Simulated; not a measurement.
The system is TiAs.

```
As Ti
1.0
     3.65000    0.00000    0.00000
    -1.82500    3.16099    0.00000
     0.00000    0.00000   12.30000
As Ti
4 4
Direct
  0.66667 0.33333 0.25000
  0.33333 0.66667 0.75000
  0.00000 0.00000 0.50000
  0.00000 0.00000 0.00000
  0.66667 0.33333 0.87500
  0.33333 0.66667 0.37500
  0.66667 0.33333 0.62500
  0.33333 0.66667 0.12500
```

Base run:

| Property | Result |
| --- | --- |
| Program | unnamed code |
| Functional | PBEsol |
| Potentials or basis | built-in PAW |
| Cutoff | 420 eV |
| Density cutoff | 1680 eV |
| k mesh | 8 × 8 × 3 |
| Occupations | fermi-dirac, width 0.05 eV |
| Spin | no spin polarisation |
| Hubbard terms | Ti d U = 3 eV |

Its results: band gap on the k mesh none (metal or under the smearing width); pressure -2.9 GPa; largest force 0.561 eV/Å.

After a change of settings the same cell gave: band gap on the k mesh none (metal or under the smearing width); pressure 10.9 GPa; largest force 0.614 eV/Å. Which change was it?
A. hubbard terms from Ti d U = 3 eV to none; hubbard projectors from ortho-atomic (the default) to none
B. functional from PBEsol to r2SCAN; cutoff from 420 eV to 500 eV; density cutoff from 1680 eV to 2000 eV; hubbard terms from Ti d U = 3 eV to none; hubbard projectors from ortho-atomic (the default) to none
C. hubbard terms from Ti d U = 3 eV to Ti d U = 8 eV
D. functional from PBEsol to LDA; hubbard terms from Ti d U = 3 eV to none; hubbard projectors from ortho-atomic (the default) to none

C.

Caveats: U without spin polarisation on a metal has little footing; the PAW data sets come from PBE, with cores solved anew for the run's functional, which leaves a small shift of forces and pressure; the U is typed as a test and isn't derived for this compound.

Not every run made on this cell is shown here.

Wall times with 8 atoms in the input: PBEsol+U band structure (7 runs), 10 to 15 s each; PBEsol band structure, 12 s; LDA band structure, 20 s; r2SCAN band structure, 37 s. They ran on 4 threads of Arm Neoverse V2 or Intel Xeon at 2.5 GHz (Skylake/Cascade Lake). Launch command: `dft run input.yaml --threads 4 --pin off --max-ram 11264MiB --backend cpu --events-out ev --progress --plain --runs-dir out`. The times give a sense of scale, and aren't a controlled comparison. The hosts were shared with other jobs. The program was a development build.
